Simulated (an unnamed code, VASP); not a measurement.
# Cross-check of InAs between VASP and the unnamed code, part 2 of 3

One calculation is typed for both programs; each brings its own data sets. How far apart do they land? The structure shown is the end of the unnamed-code relaxation below.

VASP 6.6.1 and the unnamed code.

So far: The structure; the unnamed code: relaxation, r2SCAN.

### 3. VASP: single point, r2SCAN

Level of this step: r2SCAN; plane waves and PAW (As, In_d) (VASP).

The same cell, functional, mesh and smearing now go to VASP, with its own data sets.

Lines of VASP's logs that name or quote its potential files are left out.

INCAR reads:

```
SYSTEM = InAs
PREC = Accurate
ENCUT = 550
EDIFF = 1E-06
NELM = 120
ISMEAR = 0
SIGMA = 0.01
LREAL = .FALSE.
ALGO = Normal
METAGGA = R2SCAN
LASPH = .TRUE.
NBANDS = 15
LORBIT = 11
LWAVE = .FALSE.
LCHARG = .FALSE.
ISIF = 2
ISYM = 2
GGA_COMPAT = .FALSE.
EFERMI = MIDGAP
LMIXTAU = .TRUE.
KPAR = 2
```

POSCAR reads:

```
InAs
1.0
   -0.0469129722      3.0094942418      3.1019774726
    3.0094942418     -0.0469129722      3.1019774726
    2.9625812697      2.9625812697      0.0000000000
As In
1 1
Direct
    0.7474527505      0.7474527505      0.7525373110
    0.0025472495      0.0025472495      0.9974428120
```

KPOINTS reads:

```
Points of the shifted mesh
1728
Reciprocal
 0.0416666667  0.0416666667  0.0416666667 1
 0.0416666667  0.0416666667  0.1250000000 1
 0.0416666667  0.0416666667  0.2083333333 1
 0.0416666667  0.0416666667  0.2916666667 1
 0.0416666667  0.0416666667  0.3750000000 1
 0.0416666667  0.0416666667  0.4583333333 1
 0.0416666667  0.0416666667  0.5416666667 1
 0.0416666667  0.0416666667  0.6250000000 1
 0.0416666667  0.0416666667  0.7083333333 1
 0.0416666667  0.0416666667  0.7916666667 1
 0.0416666667  0.0416666667  0.8750000000 1
 0.0416666667  0.0416666667  0.9583333333 1
 0.0416666667  0.1250000000  0.0416666667 1
 0.0416666667  0.1250000000  0.1250000000 1
 0.0416666667  0.1250000000  0.2083333333 1
 0.0416666667  0.1250000000  0.2916666667 1
 0.0416666667  0.1250000000  0.3750000000 1
 0.0416666667  0.1250000000  0.4583333333 1
 0.0416666667  0.1250000000  0.5416666667 1
 0.0416666667  0.1250000000  0.6250000000 1
 0.0416666667  0.1250000000  0.7083333333 1
 0.0416666667  0.1250000000  0.7916666667 1
 0.0416666667  0.1250000000  0.8750000000 1
 0.0416666667  0.1250000000  0.9583333333 1
 0.0416666667  0.2083333333  0.0416666667 1
 0.0416666667  0.2083333333  0.1250000000 1
 0.0416666667  0.2083333333  0.2083333333 1
 0.0416666667  0.2083333333  0.2916666667 1
 0.0416666667  0.2083333333  0.3750000000 1
 0.0416666667  0.2083333333  0.4583333333 1
 0.0416666667  0.2083333333  0.5416666667 1
 0.0416666667  0.2083333333  0.6250000000 1
 0.0416666667  0.2083333333  0.7083333333 1
 0.0416666667  0.2083333333  0.7916666667 1
 0.0416666667  0.2083333333  0.8750000000 1
 0.0416666667  0.2083333333  0.9583333333 1
 0.0416666667  0.2916666667  0.0416666667 1
 0.0416666667  0.2916666667  0.1250000000 1
 0.0416666667  0.2916666667  0.2083333333 1
 0.0416666667  0.2916666667  0.2916666667 1
 0.0416666667  0.2916666667  0.3750000000 1
 0.0416666667  0.2916666667  0.4583333333 1
 0.0416666667  0.2916666667  0.5416666667 1
 0.0416666667  0.2916666667  0.6250000000 1
 0.0416666667  0.2916666667  0.7083333333 1
 0.0416666667  0.2916666667  0.7916666667 1
 0.0416666667  0.2916666667  0.8750000000 1
 0.0416666667  0.2916666667  0.9583333333 1
 0.0416666667  0.3750000000  0.0416666667 1
 0.0416666667  0.3750000000  0.1250000000 1
 0.0416666667  0.3750000000  0.2083333333 1
 0.0416666667  0.3750000000  0.2916666667 1
 0.0416666667  0.3750000000  0.3750000000 1
 0.0416666667  0.3750000000  0.4583333333 1
 0.0416666667  0.3750000000  0.5416666667 1
 0.0416666667  0.3750000000  0.6250000000 1
 0.0416666667  0.3750000000  0.7083333333 1
 0.0416666667  0.3750000000  0.7916666667 1
 0.0416666667  0.3750000000  0.8750000000 1
 0.0416666667  0.3750000000  0.9583333333 1
 0.0416666667  0.4583333333  0.0416666667 1
 0.0416666667  0.4583333333  0.1250000000 1
 0.0416666667  0.4583333333  0.2083333333 1
 0.0416666667  0.4583333333  0.2916666667 1
 0.0416666667  0.4583333333  0.3750000000 1
 0.0416666667  0.4583333333  0.4583333333 1
 0.0416666667  0.4583333333  0.5416666667 1
 0.0416666667  0.4583333333  0.6250000000 1
 0.0416666667  0.4583333333  0.7083333333 1
 0.0416666667  0.4583333333  0.7916666667 1
 0.0416666667  0.4583333333  0.8750000000 1
 0.0416666667  0.4583333333  0.9583333333 1
 0.0416666667  0.5416666667  0.0416666667 1
 0.0416666667  0.5416666667  0.1250000000 1
 0.0416666667  0.5416666667  0.2083333333 1
 0.0416666667  0.5416666667  0.2916666667 1
 0.0416666667  0.5416666667  0.3750000000 1
 0.0416666667  0.5416666667  0.4583333333 1
 0.0416666667  0.5416666667  0.5416666667 1
 0.0416666667  0.5416666667  0.6250000000 1
 0.0416666667  0.5416666667  0.7083333333 1
 0.0416666667  0.5416666667  0.7916666667 1
 0.0416666667  0.5416666667  0.8750000000 1
 0.0416666667  0.5416666667  0.9583333333 1
 0.0416666667  0.6250000000  0.0416666667 1
 0.0416666667  0.6250000000  0.1250000000 1
 0.0416666667  0.6250000000  0.2083333333 1
 0.0416666667  0.6250000000  0.2916666667 1
 0.0416666667  0.6250000000  0.3750000000 1
 0.0416666667  0.6250000000  0.4583333333 1
 0.0416666667  0.6250000000  0.5416666667 1
 0.0416666667  0.6250000000  0.6250000000 1
 0.0416666667  0.6250000000  0.7083333333 1
 0.0416666667  0.6250000000  0.7916666667 1
 0.0416666667  0.6250000000  0.8750000000 1
 0.0416666667  0.6250000000  0.9583333333 1
 0.0416666667  0.7083333333  0.0416666667 1
 0.0416666667  0.7083333333  0.1250000000 1
 0.0416666667  0.7083333333  0.2083333333 1
 0.0416666667  0.7083333333  0.2916666667 1
 0.0416666667  0.7083333333  0.3750000000 1
 0.0416666667  0.7083333333  0.4583333333 1
 0.0416666667  0.7083333333  0.5416666667 1
 0.0416666667  0.7083333333  0.6250000000 1
 0.0416666667  0.7083333333  0.7083333333 1
 0.0416666667  0.7083333333  0.7916666667 1
 0.0416666667  0.7083333333  0.8750000000 1
 0.0416666667  0.7083333333  0.9583333333 1
 0.0416666667  0.7916666667  0.0416666667 1
 0.0416666667  0.7916666667  0.1250000000 1
 0.0416666667  0.7916666667  0.2083333333 1
 0.0416666667  0.7916666667  0.2916666667 1
[... 1390 lines left out ...]
 0.8750000000  0.4583333333  0.1250000000 1
 0.8750000000  0.4583333333  0.2083333333 1
 0.8750000000  0.4583333333  0.2916666667 1
 0.8750000000  0.4583333333  0.3750000000 1
 0.8750000000  0.4583333333  0.4583333333 1
 0.8750000000  0.4583333333  0.5416666667 1
 0.8750000000  0.4583333333  0.6250000000 1
 0.8750000000  0.4583333333  0.7083333333 1
 0.8750000000  0.4583333333  0.7916666667 1
 0.8750000000  0.4583333333  0.8750000000 1
 0.8750000000  0.4583333333  0.9583333333 1
 0.8750000000  0.5416666667  0.0416666667 1
 0.8750000000  0.5416666667  0.1250000000 1
 0.8750000000  0.5416666667  0.2083333333 1
 0.8750000000  0.5416666667  0.2916666667 1
 0.8750000000  0.5416666667  0.3750000000 1
 0.8750000000  0.5416666667  0.4583333333 1
 0.8750000000  0.5416666667  0.5416666667 1
 0.8750000000  0.5416666667  0.6250000000 1
 0.8750000000  0.5416666667  0.7083333333 1
 0.8750000000  0.5416666667  0.7916666667 1
 0.8750000000  0.5416666667  0.8750000000 1
 0.8750000000  0.5416666667  0.9583333333 1
 0.8750000000  0.6250000000  0.0416666667 1
 0.8750000000  0.6250000000  0.1250000000 1
 0.8750000000  0.6250000000  0.2083333333 1
 0.8750000000  0.6250000000  0.2916666667 1
 0.8750000000  0.6250000000  0.3750000000 1
 0.8750000000  0.6250000000  0.4583333333 1
 0.8750000000  0.6250000000  0.5416666667 1
 0.8750000000  0.6250000000  0.6250000000 1
 0.8750000000  0.6250000000  0.7083333333 1
 0.8750000000  0.6250000000  0.7916666667 1
 0.8750000000  0.6250000000  0.8750000000 1
 0.8750000000  0.6250000000  0.9583333333 1
 0.8750000000  0.7083333333  0.0416666667 1
 0.8750000000  0.7083333333  0.1250000000 1
 0.8750000000  0.7083333333  0.2083333333 1
 0.8750000000  0.7083333333  0.2916666667 1
 0.8750000000  0.7083333333  0.3750000000 1
 0.8750000000  0.7083333333  0.4583333333 1
 0.8750000000  0.7083333333  0.5416666667 1
 0.8750000000  0.7083333333  0.6250000000 1
 0.8750000000  0.7083333333  0.7083333333 1
 0.8750000000  0.7083333333  0.7916666667 1
 0.8750000000  0.7083333333  0.8750000000 1
 0.8750000000  0.7083333333  0.9583333333 1
 0.8750000000  0.7916666667  0.0416666667 1
 0.8750000000  0.7916666667  0.1250000000 1
 0.8750000000  0.7916666667  0.2083333333 1
 0.8750000000  0.7916666667  0.2916666667 1
 0.8750000000  0.7916666667  0.3750000000 1
 0.8750000000  0.7916666667  0.4583333333 1
 0.8750000000  0.7916666667  0.5416666667 1
 0.8750000000  0.7916666667  0.6250000000 1
 0.8750000000  0.7916666667  0.7083333333 1
 0.8750000000  0.7916666667  0.7916666667 1
 0.8750000000  0.7916666667  0.8750000000 1
 0.8750000000  0.7916666667  0.9583333333 1
 0.8750000000  0.8750000000  0.0416666667 1
 0.8750000000  0.8750000000  0.1250000000 1
 0.8750000000  0.8750000000  0.2083333333 1
 0.8750000000  0.8750000000  0.2916666667 1
 0.8750000000  0.8750000000  0.3750000000 1
 0.8750000000  0.8750000000  0.4583333333 1
 0.8750000000  0.8750000000  0.5416666667 1
 0.8750000000  0.8750000000  0.6250000000 1
 0.8750000000  0.8750000000  0.7083333333 1
 0.8750000000  0.8750000000  0.7916666667 1
 0.8750000000  0.8750000000  0.8750000000 1
 0.8750000000  0.8750000000  0.9583333333 1
 0.8750000000  0.9583333333  0.0416666667 1
 0.8750000000  0.9583333333  0.1250000000 1
 0.8750000000  0.9583333333  0.2083333333 1
 0.8750000000  0.9583333333  0.2916666667 1
 0.8750000000  0.9583333333  0.3750000000 1
 0.8750000000  0.9583333333  0.4583333333 1
 0.8750000000  0.9583333333  0.5416666667 1
 0.8750000000  0.9583333333  0.6250000000 1
 0.8750000000  0.9583333333  0.7083333333 1
 0.8750000000  0.9583333333  0.7916666667 1
 0.8750000000  0.9583333333  0.8750000000 1
 0.8750000000  0.9583333333  0.9583333333 1
 0.9583333333  0.0416666667  0.0416666667 1
 0.9583333333  0.0416666667  0.1250000000 1
 0.9583333333  0.0416666667  0.2083333333 1
 0.9583333333  0.0416666667  0.2916666667 1
 0.9583333333  0.0416666667  0.3750000000 1
 0.9583333333  0.0416666667  0.4583333333 1
 0.9583333333  0.0416666667  0.5416666667 1
 0.9583333333  0.0416666667  0.6250000000 1
 0.9583333333  0.0416666667  0.7083333333 1
 0.9583333333  0.0416666667  0.7916666667 1
 0.9583333333  0.0416666667  0.8750000000 1
 0.9583333333  0.0416666667  0.9583333333 1
 0.9583333333  0.1250000000  0.0416666667 1
 0.9583333333  0.1250000000  0.1250000000 1
 0.9583333333  0.1250000000  0.2083333333 1
 0.9583333333  0.1250000000  0.2916666667 1
 0.9583333333  0.1250000000  0.3750000000 1
 0.9583333333  0.1250000000  0.4583333333 1
 0.9583333333  0.1250000000  0.5416666667 1
 0.9583333333  0.1250000000  0.6250000000 1
 0.9583333333  0.1250000000  0.7083333333 1
 0.9583333333  0.1250000000  0.7916666667 1
 0.9583333333  0.1250000000  0.8750000000 1
 0.9583333333  0.1250000000  0.9583333333 1
 0.9583333333  0.2083333333  0.0416666667 1
 0.9583333333  0.2083333333  0.1250000000 1
 0.9583333333  0.2083333333  0.2083333333 1
 0.9583333333  0.2083333333  0.2916666667 1
 0.9583333333  0.2083333333  0.3750000000 1
 0.9583333333  0.2083333333  0.4583333333 1
 0.9583333333  0.2083333333  0.5416666667 1
 0.9583333333  0.2083333333  0.6250000000 1
 0.9583333333  0.2083333333  0.7083333333 1
 0.9583333333  0.2083333333  0.7916666667 1
 0.9583333333  0.2083333333  0.8750000000 1
 0.9583333333  0.2083333333  0.9583333333 1
 0.9583333333  0.2916666667  0.0416666667 1
 0.9583333333  0.2916666667  0.1250000000 1
 0.9583333333  0.2916666667  0.2083333333 1
 0.9583333333  0.2916666667  0.2916666667 1
 0.9583333333  0.2916666667  0.3750000000 1
 0.9583333333  0.2916666667  0.4583333333 1
 0.9583333333  0.2916666667  0.5416666667 1
 0.9583333333  0.2916666667  0.6250000000 1
 0.9583333333  0.2916666667  0.7083333333 1
 0.9583333333  0.2916666667  0.7916666667 1
 0.9583333333  0.2916666667  0.8750000000 1
 0.9583333333  0.2916666667  0.9583333333 1
 0.9583333333  0.3750000000  0.0416666667 1
 0.9583333333  0.3750000000  0.1250000000 1
 0.9583333333  0.3750000000  0.2083333333 1
 0.9583333333  0.3750000000  0.2916666667 1
 0.9583333333  0.3750000000  0.3750000000 1
 0.9583333333  0.3750000000  0.4583333333 1
 0.9583333333  0.3750000000  0.5416666667 1
 0.9583333333  0.3750000000  0.6250000000 1
 0.9583333333  0.3750000000  0.7083333333 1
 0.9583333333  0.3750000000  0.7916666667 1
 0.9583333333  0.3750000000  0.8750000000 1
 0.9583333333  0.3750000000  0.9583333333 1
 0.9583333333  0.4583333333  0.0416666667 1
 0.9583333333  0.4583333333  0.1250000000 1
 0.9583333333  0.4583333333  0.2083333333 1
 0.9583333333  0.4583333333  0.2916666667 1
 0.9583333333  0.4583333333  0.3750000000 1
 0.9583333333  0.4583333333  0.4583333333 1
 0.9583333333  0.4583333333  0.5416666667 1
 0.9583333333  0.4583333333  0.6250000000 1
 0.9583333333  0.4583333333  0.7083333333 1
 0.9583333333  0.4583333333  0.7916666667 1
 0.9583333333  0.4583333333  0.8750000000 1
 0.9583333333  0.4583333333  0.9583333333 1
 0.9583333333  0.5416666667  0.0416666667 1
 0.9583333333  0.5416666667  0.1250000000 1
 0.9583333333  0.5416666667  0.2083333333 1
 0.9583333333  0.5416666667  0.2916666667 1
 0.9583333333  0.5416666667  0.3750000000 1
 0.9583333333  0.5416666667  0.4583333333 1
 0.9583333333  0.5416666667  0.5416666667 1
 0.9583333333  0.5416666667  0.6250000000 1
 0.9583333333  0.5416666667  0.7083333333 1
 0.9583333333  0.5416666667  0.7916666667 1
 0.9583333333  0.5416666667  0.8750000000 1
 0.9583333333  0.5416666667  0.9583333333 1
 0.9583333333  0.6250000000  0.0416666667 1
 0.9583333333  0.6250000000  0.1250000000 1
 0.9583333333  0.6250000000  0.2083333333 1
 0.9583333333  0.6250000000  0.2916666667 1
 0.9583333333  0.6250000000  0.3750000000 1
 0.9583333333  0.6250000000  0.4583333333 1
 0.9583333333  0.6250000000  0.5416666667 1
 0.9583333333  0.6250000000  0.6250000000 1
 0.9583333333  0.6250000000  0.7083333333 1
 0.9583333333  0.6250000000  0.7916666667 1
 0.9583333333  0.6250000000  0.8750000000 1
 0.9583333333  0.6250000000  0.9583333333 1
 0.9583333333  0.7083333333  0.0416666667 1
 0.9583333333  0.7083333333  0.1250000000 1
 0.9583333333  0.7083333333  0.2083333333 1
 0.9583333333  0.7083333333  0.2916666667 1
 0.9583333333  0.7083333333  0.3750000000 1
 0.9583333333  0.7083333333  0.4583333333 1
 0.9583333333  0.7083333333  0.5416666667 1
 0.9583333333  0.7083333333  0.6250000000 1
 0.9583333333  0.7083333333  0.7083333333 1
 0.9583333333  0.7083333333  0.7916666667 1
 0.9583333333  0.7083333333  0.8750000000 1
 0.9583333333  0.7083333333  0.9583333333 1
 0.9583333333  0.7916666667  0.0416666667 1
 0.9583333333  0.7916666667  0.1250000000 1
 0.9583333333  0.7916666667  0.2083333333 1
 0.9583333333  0.7916666667  0.2916666667 1
 0.9583333333  0.7916666667  0.3750000000 1
 0.9583333333  0.7916666667  0.4583333333 1
 0.9583333333  0.7916666667  0.5416666667 1
 0.9583333333  0.7916666667  0.6250000000 1
 0.9583333333  0.7916666667  0.7083333333 1
 0.9583333333  0.7916666667  0.7916666667 1
 0.9583333333  0.7916666667  0.8750000000 1
 0.9583333333  0.7916666667  0.9583333333 1
 0.9583333333  0.8750000000  0.0416666667 1
 0.9583333333  0.8750000000  0.1250000000 1
 0.9583333333  0.8750000000  0.2083333333 1
 0.9583333333  0.8750000000  0.2916666667 1
 0.9583333333  0.8750000000  0.3750000000 1
 0.9583333333  0.8750000000  0.4583333333 1
 0.9583333333  0.8750000000  0.5416666667 1
 0.9583333333  0.8750000000  0.6250000000 1
 0.9583333333  0.8750000000  0.7083333333 1
 0.9583333333  0.8750000000  0.7916666667 1
 0.9583333333  0.8750000000  0.8750000000 1
 0.9583333333  0.8750000000  0.9583333333 1
 0.9583333333  0.9583333333  0.0416666667 1
 0.9583333333  0.9583333333  0.1250000000 1
 0.9583333333  0.9583333333  0.2083333333 1
 0.9583333333  0.9583333333  0.2916666667 1
 0.9583333333  0.9583333333  0.3750000000 1
 0.9583333333  0.9583333333  0.4583333333 1
 0.9583333333  0.9583333333  0.5416666667 1
 0.9583333333  0.9583333333  0.6250000000 1
 0.9583333333  0.9583333333  0.7083333333 1
 0.9583333333  0.9583333333  0.7916666667 1
 0.9583333333  0.9583333333  0.8750000000 1
 0.9583333333  0.9583333333  0.9583333333 1
```

The projector-augmented-wave data sets are As and In_d (PBE family, release 64).

Started as:

```sh
> mpirun -np 2 vasp_std
```

What it wrote:

```text
[banner, memory and clock lines left out]
running    2 mpi-ranks, on    1 nodes
 distrk:  each k-point on    1 cores,    2 groups
 distr:  one band on    1 cores,    1 groups

 POSCAR found type information on POSCAR AsIn
 POSCAR found :  2 types and       2 ions
|                                                                             |
|               ----> ADVICE to this user running VASP <----                  |
|                                                                             |
|     You enforced a specific xc type in the INCAR file but a different       |
|     [... a line on the potential file left out ...]
|     I HOPE YOU KNOW WHAT YOU ARE DOING!                                     |
|                                                                             |

 LDA part: xc-table for (None), standard interpolation
 POSCAR, INCAR and KPOINTS ok, starting setup
 FFT: planning ... GRIDC
 FFT: planning ... GRID_SOFT
 FFT: planning ... GRID
 WAVECAR not read
 entering main loop
       N       E                     dE             d eps       ncg     rms          rms(c)
DAV:   1     0.860397907867E+02    0.86040E+02   -0.88294E+03 52036   0.137E+03
DAV:   2    -0.331140003920E+02   -0.11915E+03   -0.11464E+03 56271   0.320E+02
DAV:   3    -0.412201373796E+02   -0.81061E+01   -0.80547E+01 66715   0.835E+01
DAV:   4    -0.414379913715E+02   -0.21785E+00   -0.21779E+00 65358   0.149E+01
DAV:   5    -0.414481355684E+02   -0.10144E-01   -0.10144E-01 79016   0.267E+00    0.605E+00
DAV:   6    -0.380162820248E+02    0.34319E+01   -0.19964E+00 64321   0.321E+01    0.311E+00
DAV:   7    -0.380005819884E+02    0.15700E-01   -0.62844E-01 56488   0.109E+01    0.152E+00
DAV:   8    -0.379942687931E+02    0.63132E-02   -0.37786E-01 52099   0.714E+00    0.108E+00
DAV:   9    -0.379979289962E+02   -0.36602E-02   -0.20900E-02 69354   0.155E+00    0.840E-01
DAV:  10    -0.380380797750E+02   -0.40151E-01   -0.82355E-02 53582   0.310E+00    0.328E-01
DAV:  11    -0.380484290946E+02   -0.10349E-01   -0.14602E-02 53209   0.124E+00    0.303E-01
DAV:  12    -0.380481426261E+02    0.28647E-03   -0.40520E-03 53569   0.694E-01    0.235E-01
DAV:  13    -0.380477123030E+02    0.43032E-03   -0.21959E-03 55354   0.583E-01    0.841E-02
DAV:  14    -0.380491786842E+02   -0.14664E-02   -0.78872E-04 56593   0.266E-01    0.349E-02
DAV:  15    -0.380493368932E+02   -0.15821E-03   -0.13016E-04 67905   0.118E-01    0.285E-02
DAV:  16    -0.380493203714E+02    0.16522E-04   -0.19027E-05 64136   0.385E-02    0.201E-02
DAV:  17    -0.380493201946E+02    0.17682E-06   -0.11118E-05 58532   0.350E-02    0.104E-02
DAV:  18    -0.380493231623E+02   -0.29677E-05   -0.11628E-05 67876   0.263E-02    0.228E-03
DAV:  19    -0.380493231400E+02    0.22240E-07   -0.41232E-06 55053   0.206E-02
   1 F= -.38049323E+02 E0= -.38049323E+02  d E =0.000000E+00
```

Hardware: 2 MPI ranks of Intel Xeon 6975P-C (Granite Rapids), shared host.

[end of part 2 of 3]

[Lines on the potential files, build, host, timing and source positions are cut from VASP's logs without a mark.]

[Logs are printed without paths, hosts, clocks, repeated set-up lines and the standing remarks that a program may print on its own settings, such as how far it seeks lower states.]

[Hosts, paths, dates, database ids (printed as entryN), source tags and the programs' standing remarks are cut or masked in the printed files.]

[VASP runs that did not converge can be left out without a line of their own.]
